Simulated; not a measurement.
The system is ZrO2.

```
Zr O
1.0
     0.00000    2.54507    2.54507
     2.54507    0.00000    2.54507
     2.54507    2.54507    0.00000
Zr O
1 2
Direct
  0.00000 0.00000 0.00000
  0.75000 0.75000 0.75000
  0.25000 0.25000 0.25000
```

Measurements of this composition are mostly on another form, of space group No. 14.

- Program: an electronic-structure code
- Task: single point
- Functional: PBE
- Potentials or basis: built-in PAW
- Cutoff: 420 eV (not typed: the program's choice for these potentials)
- k mesh: 9 × 9 × 9
- Occupations: fermi-dirac, width 0.05 eV
- Spin: no spin polarisation

On this cell: pressure 3.7 GPa; largest force zero by symmetry; band gap on the k mesh 3.41 eV, indirect (least direct gap 3.89 eV).

The same run follows on a disturbed copy (atoms moved at random, drawn with an rms of 0.05 Å):

```
Zr O
1.0
     0.00000    2.54507    2.54507
     2.54507    0.00000    2.54507
     2.54507    2.54507    0.00000
Zr O
1 2
Direct
  0.98815 0.99609 0.01853
  0.75562 0.75533 0.73416
  0.25432 0.26090 0.23340
```

What does the disturbed cell give?

The energy moves by +9.7 meV/atom; pressure 4.9 GPa; largest force 0.560 eV/Å; band gap on the k mesh 3.48 eV, indirect (least direct gap 3.92 eV).

Forces in eV/Å, atoms in the order of the input:
```
Zr  -0.295 -0.254  0.402
O    0.330  0.164 -0.154
O   -0.034  0.090 -0.247
```

Stress tensor (GPa, compression positive):
```
 4.86  0.05 -0.47
 0.05  4.87 -0.92
-0.47 -0.92  4.83
```

Caveats: odd divisions of the mesh miss points on the zone boundary, where band edges often lie, so the gap on the mesh can be too wide.

A k mesh can miss the band edges.

Cost: of two timed runs behind this (PBE single point; inputs of 3 atoms), the shorter took 0.96 s of wall time and the longer 19 s, on one thread of Intel Xeon at 2.3 GHz. Launch command: `dft run input.yaml --threads 1 --pin off --max-ram 3584MiB --backend cpu --events-out ev --progress --plain --runs-dir out`. The hosts were shared, and the program was a development build.
